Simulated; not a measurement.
Mo (Im-3m), the program, DFT, PBE, PAW with the program's default frozen-core files, scalar-relativistic.

Command: `dft run input.yaml --threads 1 --pin off --max-ram 3072MiB --backend cpu --events-out ev --progress --plain --runs-dir out`

```yaml
crystal:
  lattice:
    - [-1.573415, 1.573415, 1.573415]
    - [1.573415, -1.573415, 1.573415]
    - [1.573415, 1.573415, -1.573415]
  atoms:
    - { symbol: Mo, position: [0.0, 0.0, 0.0], spin: 0.37 }
magnetization:
  spin_polarized: true
  initial_magnetization: 0.37
  spin_locking: { lock_magnetization: hard }
kpoints:
  mp_grid: { grid: [17, 17, 17] }
scf:
  occupations: { method: fixed }
  max_iter: 60
  lower_state_search: "off"
hamiltonian:
  xc: pbe
  pseudopotentials: { kind: paw }
output:
  forces: true
  stress: true
  eigenvalues: true
```

Output:

```
Error: inconsistent input (scf.occupations.method, magnetization.initial_magnetization): a σ = 0 step fill (method: fixed, or a smearing width below the step floor) with lock_magnetization: hard fills the spin channels independently at N_up = (N_el + M)/2 = 7.185 and N_down = (N_el − M)/2 = 6.815 (N_el = 14, M = 0.37) — both must be integers for a σ = 0 step fill; set magnetization.initial_magnetization to an even integer, or use a smearing method with a finite width, such as fermi_dirac
```

Q: What is wrong with this input?

A: Fixed occupations need whole electron counts in each spin channel, which a fractional held moment doesn't give.

The run behind this lasted 0.06 s of wall time on one thread of Intel Xeon Platinum 8488C (Sapphire Rapids), with a peak memory of 0.084 GiB. The host was shared with other jobs. The program was a development build.
